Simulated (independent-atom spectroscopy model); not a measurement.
**Simulated characterisation of Ta₂CS₂**

Density 8.812 g/cm³ (from a DFT-relaxed cell); formula mass 438 g/mol; mass fractions Ta 82.6 %, C 2.7 %, S 14.6 %.

**Neutron scattering length density.** Calculated from tabulated bound coherent scattering lengths (real part) and cross sections, with absorption scaled as 1/v; nuclear scattering only.

Wavelength 0.5 Å.

```
Scattering length density                                : 3.17 × 10⁻⁶ Å⁻²
Critical q                                               : 0.0126 Å⁻¹
Absorption coefficient                                   : 0.142 cm⁻¹
Incoherent coefficient                                   : 0.000424 cm⁻¹
N × coherent cross section (no crystal structure)        : 0.237 cm⁻¹
1/e length, absorption and incoherent                    : 70.0 mm
X-ray scattering length density at Cu Kα (rₑNΣf₁, Henke) : 59.3 × 10⁻⁶ Å⁻²
```

**Ion backscattering.** Calculated for a thin film: kinematic factor at the mean atomic weight, Rutherford cross section in the laboratory frame with L'Ecuyer screening, area = atoms × cross section. Energy loss, isotope splitting and nuclear resonances are left out, resolution is ideal, and atoms about as light as the ion give no peak.

Conditions: 0.3 MeV ¹H ions, scattering angle 150°.

```csv
energy (keV),assignment,relative intensity,kinematic factor,cross section (b/sr)
219.2,C,0.35,0.7307,0.587
266.8,S,5.0,0.8893,4.20
293.8,Ta,100.0,0.9794,83.7
```
